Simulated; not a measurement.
# Cu3Pt (Pm-3m): electronic heat capacity and spin susceptibility from the density of states

Level of theory: DFT PBE, scalar-relativistic, plane waves, PAW.

Plane waves to 420 eV, a k mesh through Γ of 12×12×12 on the computed 4-atom cell and Gaussian smearing (0.10 eV); no spin polarisation.

Relaxed cell: Pm-3m, a = 3.727 Å, b = 3.727 Å, c = 3.727 Å, α = 90.00°, β = 90.00°, γ = 90.00°, 4 atoms in the primitive cell. Whether it is the stable form of this composition wasn't checked.

The density of states at the Fermi level is 1.796 states/eV in the cell of 4 atoms (1 formula unit; both spins, tetrahedra on a 18×18×18 mesh).

Problem. What Sommerfeld coefficient and Pauli susceptibility does this give?

Solution. Per formula unit N(E_F) = 1.796 states/eV. γ = (π²/3) k_B² N(E_F) N_A = 2.357 mJ/(mol K²) per state/eV, so γ = 4.2 mJ/(mol K²), a mole of formula units. χ_P = μ_B² N(E_F) N_A = 3.23×10⁻⁵ emu/mol per state/eV gives 5.8×10⁻⁵ emu/mol. This is the bare band result: a measured γ of the same phase is as a rule larger by a factor 1 + λ from phonons and spin fluctuations, the spin part of χ is larger by the Stoner factor, and a measured χ also holds orbital and core terms. N(E_F) at one energy is sensitive to the mesh where the density of states has sharp peaks.

Spin-orbit coupling is left out, which matters for the bands of heavy elements.

The PBE single point behind this (4 atoms in its input) took 57 s of wall time on one thread (processor not recorded). The command was `dft run input.yaml --threads 1 --pin off --max-ram 2560MiB --backend cpu --events-out ev --progress --plain --runs-dir out`. The program was a development build.
